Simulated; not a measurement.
# CsI: equation of state, part 2 of 2

Aim: scale the cell of CsI up and down at fixed shape and fractional positions, and get the equilibrium volume and bulk modulus with LAPW, PAW and all-electron datasets made for the crystal.

DFT r²SCAN; a Materials Project cell. «Crystal datasets» are all-electron PAW datasets made for this crystal. The steps go on from the part before.

## Step 7: Volume × 1.025, LAPW

input.yaml reads:

```yaml
crystal:
  lattice:
    - [4.7037692196, 0.0, 0.0]
    - [0.0, 4.7037692196, 0.0]
    - [0.0, 0.0, 4.7037692196]
  atoms:
    - { symbol: Cs, position: [0.0, 0.0, 0.0] }
    - { symbol: I, position: [0.5, 0.5, 0.5] }
kpoints:
  mp_grid: { grid: [7, 7, 7] }
scf:
  occupations: { method: fermi_dirac, width: 0.02 }
hamiltonian:
  xc: r2scan
  pseudopotentials: { kind: all_electron, lapw: { basis_error: 0.001 } }
output:
  forces: true
  stress: true
  eigenvalues: true
```

The program printed, shortened:

```text
LAPW: plane waves up to 4.710 Å⁻¹, error target 1.0e-3 eV per atom; small_component_spin mean_spin; I in spheres of 2.024 Å, 23 of its electrons in bands, Dirac shells []; Cs in spheres of 2.050 Å, 25 of its electrons in bands, Dirac shells []
[...]
Pseudopotentials: kind: all_electron
Pseudopotential: Cs, LAPW, valence charge 25, Koelling and Harmon's equation, gaussian nucleus
Pseudopotential: I, LAPW, valence charge 23, Koelling and Harmon's equation, gaussian nucleus
Functional definition: r2SCAN
[...]
Crystal: 2 atoms, lattice volume = 104.073 Å³
Basis set: ecut = 84.50772005522643 eV, 179 PW (Γ), exchange–correlation at level 3
Bands: 29, of which v1, the nominal top of the filled ones, is band 24 counted from 1 (23 counted from 0)
Symmetry: 48 space group operations
Space group: Pm-3m (ITA 221), of the structure as read, at distance tolerance 4.7e-5 Å
k-points: 20 of 343
[...]
SCF iter   1: F=—  HF=-405584.951177 eV  |F-HF|=—  |Δ(HF+E_count)|=         —  Δρ=8.96e-3  dr2=3.15e-1  dr2_τ=2.81e-2  ethr=6.56e-4  ⟨swp⟩=3.0  Hψ=3463  notcnv=0
[...]
the basis was enlarged: its passes take 2.6 MiB over the memory plan, 1 of 1 planned eigensolver slots
[...]
SCF iter   8: F=-405584.782429 eV  HF=-405584.782429 eV  |F-HF|=1.24e-8  |Δ(HF+E_count)|=   5.61e-7  Δρ=2.96e-6  dr2=2.33e-8  dr2_τ=7.60e-8  ethr=1.02e-9  ⟨swp⟩=3.0  Hψ=1913  notcnv=0
[...]
SCF converged after 8 iterations
Free energy (F): -405584.782429 eV
[...]
E sigma→0 (E₀):  -405584.782429 eV
Fermi energy:    6.899491 eV
[...]
--- Forces (eV/Å), atoms counted from 1 ---
  atom   1  Cs    -0.00000000    -0.00000000     0.00000000
  atom   2  I      0.00000000    -0.00000000     0.00000000
[...]
--- Stress (GPa, compression-positive) ---
       -0.622335       0.000000       0.000000
        0.000000      -0.622335       0.000000
        0.000000       0.000000      -0.622335
  P = ⅓ Tr σ = -0.6223 GPa (-6.223 kbar)
--- Band table (eV; the first three rows and the last of 20) ---
[...]
```

Run time: 6.3 s. Hardware: 1 thread, shared host.

Result: pressure -0.62 GPa; gap on the k mesh 4.33 eV (an odd mesh misses the zone boundary).

## Step 8: Volume × 1.025, PAW

Changes to input.yaml since step 7:

```diff
@@ -14,3 +14,3 @@
   xc: r2scan
-  pseudopotentials: { kind: all_electron, lapw: { basis_error: 0.001 } }
+  pseudopotentials: { kind: paw }
 output:
@@ -19 +19,2 @@
   eigenvalues: true
+  efg: { contact_densities: true }
```

The program printed, shortened:

```text
I, Cs: output.efg is read without spin–orbit coupling, which moves field gradients at and beside such atoms by some per cent and up to a factor of two; PAW files take it under magnetization.noncollinear and magnetization.spin_orbit
[...]
[... 4 set-up lines as earlier in the session ...]
[...]
Crystal: 2 atoms, lattice volume = 104.073 Å³
Basis set: ecut = 500 eV, 2601 PW (Γ), exchange–correlation on 144×144×144 points (64 copies of the dense FFT grid, shifted against one another)
Bands: 17, of which v1, the nominal top of the filled ones, is band 13 counted from 1 (12 counted from 0)
[... 2 set-up lines as earlier in the session ...]
[...]
  atom   1  Cs    -0.00000000    -0.00000000     0.00000000
  atom   2  I      0.00000000    -0.00000000    -0.00000000
[...]
--- Stress (GPa, compression-positive) ---
       -0.623308       0.000000       0.000000
        0.000000      -0.623308      -0.000000
        0.000000       0.000000      -0.623308
  P = ⅓ Tr σ = -0.6233 GPa (-6.233 kbar)
--- PAW observables at the nuclei: V_zz in 10²¹ V/m², potentials from the cell's mean, atoms counted from 1 ---
  atom   1  Cs V_zz =    -0.000000   η = 0.0000   by run symmetry: forbidden
            electrostatic potential = -9371.600460 V   contact ρ = 1899490.087747 e/Å³
  atom   2  I  V_zz =    -0.000000   η = 0.0000   by run symmetry: forbidden
            electrostatic potential = -8886.107308 V   contact ρ = 1602942.514519 e/Å³
--- Band table (eV; the first three rows and the last of 20) ---
  k-point 0: bands = ["-40.7681", "-40.7681", "-40.7681", "-40.7664", "-40.7664", "-18.1548", "-7.9187", "-4.5078", "-4.5078", "-4.5078", "2.8099", "2.8099", "2.8099", "7.2127", "7.6483", "7.6483", "11.1426"]
[...]
```

Wall time 8 s (1 thread, shared host).

In short: pressure -0.62 GPa; gap on the k mesh 4.33 eV (an odd mesh misses the zone boundary).

## Step 9: Volume × 1.05, LAPW

input.yaml reads:

```yaml
crystal:
  lattice:
    - [4.7417044806, 0.0, 0.0]
    - [0.0, 4.7417044806, 0.0]
    - [0.0, 0.0, 4.7417044806]
  atoms:
    - { symbol: Cs, position: [0.0, 0.0, 0.0] }
    - { symbol: I, position: [0.5, 0.5, 0.5] }
kpoints:
  mp_grid: { grid: [7, 7, 7] }
scf:
  occupations: { method: fermi_dirac, width: 0.02 }
hamiltonian:
  xc: r2scan
  pseudopotentials: { kind: all_electron, lapw: { basis_error: 0.001 } }
output:
  forces: true
  stress: true
  eigenvalues: true
```

The program printed, shortened:

```text
LAPW: plane waves up to 4.667 Å⁻¹, error target 1.0e-3 eV per atom; small_component_spin mean_spin; I in spheres of 2.039 Å, 23 of its electrons in bands, Dirac shells []; Cs in spheres of 2.067 Å, 25 of its electrons in bands, Dirac shells []
[...]
[... 4 set-up lines as earlier in the session ...]
[...]
Crystal: 2 atoms, lattice volume = 106.611 Å³
Basis set: ecut = 82.97036345013612 eV, 179 PW (Γ), exchange–correlation at level 3
Bands: 29, of which v1, the nominal top of the filled ones, is band 24 counted from 1 (23 counted from 0)
[... 2 set-up lines as earlier in the session ...]
k-points: 20 of 343
[...]
SCF iter   1: F=—  HF=-405584.946124 eV  |F-HF|=—  |Δ(HF+E_count)|=         —  Δρ=8.90e-3  dr2=3.23e-1  dr2_τ=2.81e-2  ethr=6.73e-4  ⟨swp⟩=2.9  Hψ=3459  notcnv=0
[...]
the basis was enlarged: its passes take 2.5 MiB over the memory plan, 1 of 1 planned eigensolver slots
[...]
SCF iter   8: F=-405584.770939 eV  HF=-405584.770939 eV  |F-HF|=1.36e-8  |Δ(HF+E_count)|=   5.95e-7  Δρ=2.95e-6  dr2=2.41e-8  dr2_τ=7.71e-8  ethr=1.04e-9  ⟨swp⟩=3.0  Hψ=1913  notcnv=0
[...]
SCF converged after 8 iterations
Free energy (F): -405584.770939 eV
[...]
E sigma→0 (E₀):  -405584.770939 eV
Fermi energy:    6.623955 eV
[...]
--- Forces (eV/Å), atoms counted from 1 ---
  atom   1  Cs     0.00000000    -0.00000000     0.00000000
  atom   2  I      0.00000000     0.00000000    -0.00000000
[...]
--- Stress (GPa, compression-positive) ---
       -0.820092       0.000000       0.000000
        0.000000      -0.820092       0.000000
        0.000000       0.000000      -0.820092
  P = ⅓ Tr σ = -0.8201 GPa (-8.201 kbar)
--- Band table (eV; the first three rows and the last of 20) ---
[...]
```

Run time: 6.2 s. Hardware: 1 thread, shared host.

This run gives: pressure -0.82 GPa; gap on the k mesh 4.25 eV (an odd mesh misses the zone boundary).

## Step 10: Volume × 1.05, PAW

Changes to input.yaml since step 9:

```diff
@@ -14,3 +14,3 @@
   xc: r2scan
-  pseudopotentials: { kind: all_electron, lapw: { basis_error: 0.001 } }
+  pseudopotentials: { kind: paw }
 output:
@@ -19 +19,2 @@
   eigenvalues: true
+  efg: { contact_densities: true }
```

The program printed, shortened:

```text
I, Cs: output.efg is read without spin–orbit coupling, which moves field gradients at and beside such atoms by some per cent and up to a factor of two; PAW files take it under magnetization.noncollinear and magnetization.spin_orbit
[...]
[... 4 set-up lines as earlier in the session ...]
[...]
Crystal: 2 atoms, lattice volume = 106.611 Å³
Basis set: ecut = 500 eV, 2721 PW (Γ), exchange–correlation on 144×144×144 points (64 copies of the dense FFT grid, shifted against one another)
Bands: 17, of which v1, the nominal top of the filled ones, is band 13 counted from 1 (12 counted from 0)
[... 2 set-up lines as earlier in the session ...]
[...]
  atom   1  Cs     0.00000000     0.00000000     0.00000000
  atom   2  I     -0.00000000     0.00000000    -0.00000000
[...]
--- Stress (GPa, compression-positive) ---
       -0.821094       0.000000       0.000000
        0.000000      -0.821094       0.000000
        0.000000       0.000000      -0.821094
  P = ⅓ Tr σ = -0.8211 GPa (-8.211 kbar)
--- PAW observables at the nuclei: V_zz in 10²¹ V/m², potentials from the cell's mean, atoms counted from 1 ---
  atom   1  Cs V_zz =    +0.000000   η = 0.0000   by run symmetry: forbidden
            electrostatic potential = -9371.312784 V   contact ρ = 1899489.697308 e/Å³
  atom   2  I  V_zz =    +0.000000   η = 0.0000   by run symmetry: forbidden
            electrostatic potential = -8885.879818 V   contact ρ = 1602942.663308 e/Å³
--- Band table (eV; the first three rows and the last of 20) ---
  k-point 0: bands = ["-40.9490", "-40.9490", "-40.9490", "-40.9474", "-40.9474", "-18.3881", "-8.0818", "-4.7434", "-4.7434", "-4.7434", "2.6134", "2.6134", "2.6134", "6.9421", "7.4795", "7.4795", "10.8936"]
[...]
```

Wall time 8.4 s (1 thread, shared host).

This run gives: pressure -0.82 GPa; gap on the k mesh 4.25 eV (an odd mesh misses the zone boundary).

## Step 11: Volume × 1.05, crystal datasets

Changes to input.yaml since step 10:

```diff
@@ -14,3 +14,3 @@
   xc: r2scan
-  pseudopotentials: { kind: paw }
+  pseudopotentials: { kind: all_electron, datasets: crystal }
 output:
```

The program printed, shortened:

```text
[...]
I, Cs: output.efg is read without spin–orbit coupling, which moves field gradients at and beside such atoms by some per cent and up to a factor of two; PAW files take it under magnetization.noncollinear and magnetization.spin_orbit
[...]
[... 4 set-up lines as earlier in the session ...]
[...]
Crystal: 2 atoms, lattice volume = 106.611 Å³
Basis set: ecut = 300 eV, 1237 PW (Γ), exchange–correlation on 108×108×108 points (27 copies of the dense FFT grid, shifted against one another)
Bands: 22, of which v1, the nominal top of the filled ones, is band 18 counted from 1 (17 counted from 0)
[...]
  atom   2  I      0.00000000    -0.00000000    -0.00000000
[...]
--- Stress (GPa, compression-positive) ---
       -0.820134      -0.000000       0.000000
        0.000000      -0.820134       0.000000
        0.000000       0.000000      -0.820134
  P = ⅓ Tr σ = -0.8201 GPa (-8.201 kbar)
--- PAW observables at the nuclei: V_zz in 10²¹ V/m², potentials from the cell's mean, atoms counted from 1 ---
  atom   1  Cs V_zz =    +0.000000   η = 0.0000   by run symmetry: forbidden
            electrostatic potential = -9371.867331 V   contact ρ = 1897012.032345 e/Å³
  atom   2  I  V_zz =    -0.000000   η = 0.0000   by run symmetry: forbidden
            electrostatic potential = -8886.272979 V   contact ρ = 1600979.986235 e/Å³
--- Band table (eV; the first three rows and the last of 20) ---
  k-point 0: bands = ["-64.7127", "-64.7127", "-64.7110", "-64.7110", "-64.7110", "-39.1381", "-39.1381", "-39.1381", "-39.1364", "-39.1364", "-16.6132", "-6.3033", "-2.9592", "-2.9592", "-2.9592", "4.3943", "4.3943", "4.3943", "8.7228", "9.2602"]
[...]
```

It took 22 s on 1 thread, shared host.

This run gives: pressure -0.82 GPa; gap on the k mesh 4.25 eV (an odd mesh misses the zone boundary).

## Step 12: The equation of state

The rows at scale 1 come from earlier runs of the unscaled cell with the same settings.

| method | volume (Å³/atom) | F above the lowest (meV/atom) | pressure (GPa) | gap on the k mesh (eV) |
| --- | --- | --- | --- | --- |
| LAPW | 48.229 | 0.3 | 0.21 | 4.59 |
| LAPW | 49.498 | 0.0 | -0.12 | 4.50 |
| LAPW | 50.767 | 2.0 | -0.39 | 4.41 |
| LAPW | 52.036 | 6.1 | -0.62 | 4.33 |
| LAPW | 53.306 | 11.8 | -0.82 | 4.25 |
| PAW | 48.229 | 0.3 | 0.20 | 4.59 |
| PAW | 49.498 | 0.0 | -0.12 | 4.50 |
| PAW | 50.767 | 2.0 | -0.39 | 4.41 |
| PAW | 52.036 | 6.1 | -0.62 | 4.33 |
| PAW | 53.306 | 11.8 | -0.82 | 4.25 |
| crystal datasets | 48.229 | – | 0.21 | 4.59 |
| crystal datasets | 50.767 | – | -0.39 | 4.41 |
| crystal datasets | 53.306 | – | -0.82 | 4.25 |

## Step 13: Results

The summary covers parts 1 to 2.

| quantity | value |
| --- | --- |
| equilibrium volume (LAPW) | 49.016 Å³/atom |
| bulk modulus (LAPW) | 12.2 GPa |
| its pressure derivative (LAPW) | 5.2 |
| equilibrium volume (PAW) | 49.011 Å³/atom |
| bulk modulus (PAW) | 12.2 GPa |
| its pressure derivative (PAW) | 5.2 |

A third-order Birch-Murnaghan fit to the LAPW pressures puts zero pressure at 49.02 Å³/atom, -3.5 % from the given cell, with a bulk modulus of 12.2 GPa. PAW's volume lies -0.01 % and its modulus less than 0.1 % from LAPW's. The gap goes from 4.59 eV at the smallest volume to 4.25 eV at the largest. No thermal or zero-point expansion is included. Spin-orbit coupling is left out, though the cell holds Cs; in elements this heavy it can shift bands and gaps by tenths of an eV.

The gaps are Kohn-Sham values of a semilocal functional, not quasiparticle or optical gaps. Such gaps usually fall short of the measured ones; spin-orbit coupling, left out here, narrows gaps with I, so the two errors partly cancel.
